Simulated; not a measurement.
**A run on HgTe that went wrong**

Intended: HgTe, r2SCAN, plane waves and PAW. The input:

```yaml
crystal:
  lattice:
    - [4.6554375016, 0.0, 0.0]
    - [-2.3277187508, 4.0317271421, 0.0]
    - [0.0, 0.0, 10.42318864]
  atoms:
    - { symbol: Hg, position: [0.31614153, 0.31614153, 0.0] }
    - { symbol: Hg, position: [0.0, 0.68385847, 0.6666666667] }
    - { symbol: Hg, position: [0.68385847, 0.0, 0.3333333333] }
    - { symbol: Te, position: [0.48557095, 0.48557095, 0.5] }
    - { symbol: Te, position: [0.0, 0.51442905, 0.1666666667] }
    - { symbol: Te, position: [0.51442905, 0.0, 0.8333333333] }
basis:
  ecutwfc: 500
kpoints:
  mp_grid: { grid: [6, 6, 4] }
hamiltonian:
  xc: r2scan
scf:
  occupations: { method: gaussian, width: 0.02 }
  max_iter: 2
  convergence: { accept_max_iter: true }
  initial_density: { chi_scale: 0, normalization: atom }
output:
  forces: true
  stress: true
  eigenvalues: true
```

Command:

```bash
dft run input.yaml --threads 1 --pin off --max-ram 2560MiB --backend cpu --events-out ev --progress --plain --runs-dir out
```

Output, shortened (HF is the Harris–Foulkes energy, dr2 the density residual in eV):

```text
Warning: output.stress: scf.convergence.accept_max_iter lets an SCF close with its threshold on dr2 unmet. What such a close leaves in the stress no threshold then bounds, and a free energy that looks settled does not show it. To mend it, remove scf.convergence.accept_max_iter
Pseudopotential: Hg, paw, valence charge 20, recommended cutoff 500 eV (meta_gga)
Pseudopotential: Te, paw, valence charge 16, recommended cutoff 500 eV (meta_gga)
Crystal: 6 atoms, lattice volume = 195.638 Å³
Basis set: ecut = 500 eV, 4977 PW (Γ), exchange–correlation on 144×144×320 points (64 copies of the dense FFT grid, shifted against one another)
Bands: 65, of which v1, the nominal top of the filled ones, is band 54 counted from 1 (53 counted from 0)
Symmetry: 6 space group operations
Space group: P3121 (ITA 152), of the structure as read, at distance tolerance 5.8e-5 Å
k-points: 24 of 144 (time reversal used)
PAW frozen core: Hg, regenerated for the run's functional (the file was generated under x = pbe(κ = 0.804, μ = 0.2195), c = pbe(β = 0.0667))
PAW frozen core: Te, regenerated for the run's functional (the file was generated under x = pbe(κ = 0.804, μ = 0.2195), c = pbe(β = 0.0667))
Initial density: superposition of atomic densities
SCF iter   1: HF=-62469.275960 eV  Δρ=2.62e-2  dr2=2.08e0  dr2_τ=1.45e-1
SCF iter   2: F=-62468.784206 eV  HF=-62468.969643 eV  Δρ=1.33e-2  dr2=4.43e-1  dr2_τ=2.14e-2
stopped at the declared iteration budget: scf.max_iter = 2 spent with dr2 = 4.4e-1 eV against the standard gate 1.0e-7 eV (scf.convergence.accept_max_iter; the run is reported unconverged — every observable carries the unconverged density's error)
SCF 1 stopped at its iteration budget after 2 iterations (unconverged): F = -62468.784206 eV  dr2 = 4.43e-1
SCF stopped at the declared iteration budget after 2 iterations (unconverged)
the last check of whether an eigenvalue changes by more than its tolerance under the output density was not made (not_closed_by_the_thresholds)
Free energy (F): -62468.784206 eV
E sigma→0 (E₀):  -62468.784206 eV
Fermi energy:    9.170995 eV
--- Forces (eV/Å), atoms counted from 1 ---
  atom   1  Hg    -0.00364006    -0.00630477     0.00000000
  atom   2  Hg    -0.00364006     0.00630477    -0.00000000
  atom   3  Hg     0.00728012    -0.00000000     0.00000000
  atom   4  Te    -0.00504456    -0.00873743    -0.00000000
  atom   5  Te    -0.00504456     0.00873743     0.00000000
  atom   6  Te     0.01008911     0.00000000     0.00000000
--- Stress (GPa, compression-positive) ---
        0.040371       0.000000      -0.000000
        0.000000       0.040371       0.000000
       -0.000000       0.000000      -0.144159
  P = ⅓ Tr σ = -0.0211 GPa (-0.211 kbar)
```

Question: What is wrong, and how is it cured?

Answer: The fault is an unconverged density accepted at the iteration limit. The numbers come from a density that isn't self-consistent. The cure is a higher limit and no acceptance.

Fix (which also takes the starting density of the reference run):

```diff
 scf:
-  max_iter: 2
-  convergence: { accept_max_iter: true }
-  initial_density: { chi_scale: 0, normalization: atom }
```

The mended run converges, with a pressure of -0.15 GPa, a largest force of 0.032 eV/Å, a gap on the mesh of 0.87 eV.

The mended run took 120 s on 1 thread of Intel(R) Xeon(R) Processor @ 2.50GHz (Skylake/Cascade Lake), with other jobs on the host, peak memory 0.93 GiB.

This form isn't the usual stable structure of the compound.